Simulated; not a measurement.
Runs of the program on SiO2. Symmetry: I-42d, No. 122, tetragonal system. Conventional cell: a = 4.955 Å, b = 4.955 Å, c = 7.311 Å, α = 90.00°, β = 90.00°, γ = 90.00°. Si (site symmetry -4) is surrounded by 4 O at 1.61 Å. O (site symmetry 2) has 2 Si at 1.61 Å as nearest neighbours. The cell comes from a database or a generator and needn't be the stable form of this composition.

| task | level | cell | cutoff (eV) | points for each segment of the path | gap on the mesh (eV) | pressure (GPa) | relaxed volume (Å³/atom) | largest force (eV/Å) |
| --- | --- | --- | --- | --- | --- | --- | --- | --- |
| band structure | LDA | as given | 420 | 14 | 5.70 | -1.5 | - | 0.09 |
| band structure | r2SCAN | as given | 500 | 14 | 6.55 | 0.0 | - | 0.01 |
| relaxation of cell and atoms | r2SCAN | relaxed | 500 | - | 6.55 | 0.0 | 14.96 | 0.01 |
| relaxation of cell and atoms | PBEsol | relaxed | 420 | - | 5.82 | 0.0 | (b) | - |
| band structure | PBEsol | as given | 420 | 14 | 5.89 | 2.2 | - | (a) |
| relaxation of cell and atoms | LDA | relaxed | 420 | - | 5.75 | 0.0 | 14.80 | 0.01 |

Alike in all rows: potentials or basis built-in PAW; no spin polarisation; k mesh 8 × 8 × 8; smearing fermi-dirac 0.05 eV.

**Question.** Estimate the missing entries.

**Answer.** (a) 0.15; (b) 15.17.

Caveats: the PAW data sets come from PBE, with cores solved anew for the run's functional, which leaves a small shift of forces and pressure; the plane-wave basis is chosen anew once the cell has moved, so the energies of steps on either side of that aren't comparable (some runs).

A k mesh can miss the band edges.

Runs at the PBE level aren't shown here.

Wall times with 6 atoms in the input: PBEsol band structure, 22 s; LDA band structure, 31 s; r2SCAN band structure, 37 s; r2SCAN cell relaxation, 38 s; LDA cell relaxation, 39 s; PBEsol cell relaxation, 40 s. They ran on one thread of Intel Xeon at 2.3 GHz. Launch command: `dft run input.yaml --threads 1 --pin off --max-ram 3584MiB --backend cpu --events-out ev --progress --plain --runs-dir out`. This isn't a like-for-like benchmark. The hosts were shared with other jobs. The program was a development build.
